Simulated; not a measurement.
Crystal: TaSe2.

```
Ta Se
1.0
     3.50985    0.00000    0.00000
    -1.75492    3.03962    0.00000
     0.00000    0.00000    6.59960
Ta Se
1 2
Cartesian
  0.0000 0.0000 0.0000
  0.0000 2.0264 1.6275
  1.7549 1.0132 4.9721
```

The cell is a database's computed one.

Base run:

| Property | Result |
| --- | --- |
| Program | unnamed code |
| Functional | LDA |
| Potentials or basis | built-in PAW |
| Cutoff | 420 eV (not typed: the program's choice for these potentials) |
| k mesh | 7 × 7 × 3 |
| Occupations | fermi-dirac, width 0.05 eV |
| Spin | spin-orbit coupling, no magnetisation |

Its results: band gap on the k mesh none (metal or under the smearing width); pressure -5.1 GPa; largest force 0.176 eV/Å.

Problem. After a change of settings the same cell gave: band gap on the k mesh none (metal or under the smearing width); pressure -2.7 GPa; largest force 0.044 eV/Å. Which change was it?
A. k mesh from 7 × 7 × 3 to 9 × 9 × 4; spin from spin-orbit coupling, no magnetisation to no spin polarisation; potential files from those of the base run to others of the same set
B. functional from LDA to PBEsol
C. functional from LDA to PBE

Solution. B.

PBEsol binds less tightly than LDA, so the same cell stands under more pressure.

Caveats: the PAW data sets come from PBE, with cores solved anew for the run's functional, which leaves a small shift of forces and pressure; this functional lacks dispersion, which binds the layers, so the pressure and a relaxed spacing across them are unreliable (some runs).

Wall times with 3 atoms in the input: LDA band structure, 5 s; LDA band structure with spin-orbit coupling, 40 s; PBE band structure with spin-orbit coupling, 44 s; PBEsol band structure with spin-orbit coupling, 54 s. They ran on 2 threads of Arm Neoverse V2 or Intel Xeon Platinum 8259CL (Skylake/Cascade Lake). This isn't a like-for-like benchmark. The hosts were shared, so the times are rough. The program was a development build.
